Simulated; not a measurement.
Starting structure of a cell relaxation (symmetry kept):

```yaml
crystal:
  lattice:
    - [-2.00751, 2.00751, 5.12834]
    - [2.00751, -2.00751, 5.12834]
    - [2.00751, 2.00751, -5.12834]
  atoms:
    - { symbol: Ca, position: [0.00000, 0.00000, 0.00000] }
    - { symbol: Co, position: [0.75000, 0.25000, 0.50000] }
    - { symbol: Co, position: [0.25000, 0.75000, 0.50000] }
    - { symbol: As, position: [0.36498, 0.36498, 0.00000] }
    - { symbol: As, position: [0.63502, 0.63502, 0.00000] }
```

Method: DFT PBE+D3(BJ), scalar-relativistic, plane waves, PAW.

Cutoff 420 eV; k points 12×12×12 on the computed 5-atom cell (Γ-centred); Gaussian smearing, width 0.10 eV; collinear spin from starting moments 0 0.73 0.73 0 0 μB.

Problem. What does it relax to?

Solution. The volume falls by 0.79 Å³/atom to 15.74 Å³/atom, and the energy falls by 11.1 meV/atom. The cell ends with a moment of 1.25 μB (only this magnetic start was tried). Final structure:
```cif
data_structure
_symmetry_space_group_name_H-M 'I4/mmm'
_symmetry_Int_Tables_number 139
_cell_length_a 3.9599
_cell_length_b 3.9599
_cell_length_c 10.0387
_cell_angle_alpha 90.000
_cell_angle_beta 90.000
_cell_angle_gamma 90.000
_cell_volume 157.41
loop_
_atom_site_label
_atom_site_type_symbol
_atom_site_symmetry_multiplicity
_atom_site_Wyckoff_symbol
_atom_site_fract_x
_atom_site_fract_y
_atom_site_fract_z
_atom_site_occupancy
Ca1 Ca 2 a 0.00000 0.00000 0.00000 1
Co1 Co 4 d 0.00000 0.50000 0.25000 1
As1 As 4 e 0.00000 0.00000 0.36788 1
```

Cost: 1 run of about 8.7 core-minutes, on Arm Neoverse V1 (shared hosts).